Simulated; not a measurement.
**MnPt3: changing the pressure**

The cell as given:

```cif
data_structure
_symmetry_space_group_name_H-M 'Pm-3m'
_symmetry_Int_Tables_number 221
_cell_length_a 3.9000
_cell_length_b 3.9000
_cell_length_c 3.9000
_cell_angle_alpha 90.000
_cell_angle_beta 90.000
_cell_angle_gamma 90.000
_cell_volume 59.32
loop_
_atom_site_label
_atom_site_type_symbol
_atom_site_symmetry_multiplicity
_atom_site_Wyckoff_symbol
_atom_site_fract_x
_atom_site_fract_y
_atom_site_fract_z
_atom_site_occupancy
Pt1 Pt 3 c 0.50000 0.50000 0.00000 1
Mn1 Mn 1 a 0.00000 0.00000 0.00000 1
```

Kept alike: task relaxation of cell and atoms; functional PBEsol; k mesh 7 × 7 × 7; occupations fermi-dirac, width 0.05 eV; collinear spin, ferromagnetic start. Program: an electronic-structure code, all-electron LAPW, scalar-relativistic. The mesh is that of the run's cell of 4 atoms. No spin-orbit coupling.

```csv
"pressure, P (GPa)",volume (Å³/atom),largest site moment (μB)
0,14.529,3.76
5,?,?
10,14.015,3.69
20,13.591,3.63
30,13.229,3.56
```

The relaxations keep at least the cell's symmetry (Pm-3m). For a metal such a mesh leaves the last digits unconverged. The runs follow the start's structure, whether or not it is the stable one at these pressures. P is the pressure aimed at, which the runs meet within some hundredths to tenths of a GPa. The runs hold the magnetic state that their start led to, which needn't be the lowest. Site moments count inside each atom's sphere or projector.

Task: Fit the rows shown and predict the run at 5 GPa.

Result: Murnaghan's form V = V0 (1 + B′P/B0)^(-1/B′) through the rows shown has V0 = 14.5289, B0 = 255.3 GPa and B′ = 4.66 (largest miss 0.0007); at P = 5 it gives 14.259 Å³/atom. A least-squares line through the rows shown is largest site moment = -0.0066 P + 3.759 (largest miss 0.003); at P = 5 it gives 3.73 μB. The run gave: volume 14.259 Å³/atom; largest site moment 3.72 μB.

Run times: 5 timed runs behind this (PBEsol cell relaxation; inputs of 4 atoms) took 67 to 84 s of wall time each (median 81 s), on 4 threads of Arm Neoverse V2. Launch command: `dft run input.yaml --threads 4 --pin off --max-ram 12288MiB --backend cpu --events-out ev --progress --plain --runs-dir out`. The hosts were shared, and the program was a development build.
